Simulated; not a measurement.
## Yb: the effect of target pressure

The system is Yb.

```
CELL_PARAMETERS angstrom
-2.15148 2.15148 2.15148
2.15148 -2.15148 2.15148
2.15148 2.15148 -2.15148
ATOMIC_POSITIONS crystal
Yb 0.00000 0.00000 0.00000
```

This isn't the form of Yb at room conditions, which is fcc.

Alike in all runs:

```yaml
Program: an electronic-structure code
Task: relaxation of cell and atoms
Functional: PBEsol
Potentials_or_basis: all-electron LAPW, scalar-relativistic
Basis_error_allowed: 0.001 eV/atom
k_mesh: 9 × 9 × 9
Occupations: fermi-dirac, width 0.05 eV
Spin: collinear spin, ferromagnetic start
Starting_moments: "[1.0] μB"
```

Each run relaxes the cell or the atoms first.

One run gave: relaxed volume 27.03 Å³/atom. Which target pressure did it use?
A. 5 GPa
B. 0 GPa
C. 10 GPa
D. 20 GPa
E. 30 GPa

A.

```tsv
target pressure	relaxed volume (Å³/atom)
0 GPa	31.77
5 GPa	27.03
10 GPa	24.37
20 GPa	21.17
30 GPa	19.17
```

Caveats: an open f shell can end in a state above the lowest; the volume moved by over 15 %; the starting moments weren't kept.

Time and hardware: 5 timed runs behind this (PBEsol cell relaxation) needed 22 to 35 s of wall time each (median 29 s), on 2 threads of Arm Neoverse V2. The hosts were shared with other jobs. The program was a development build.
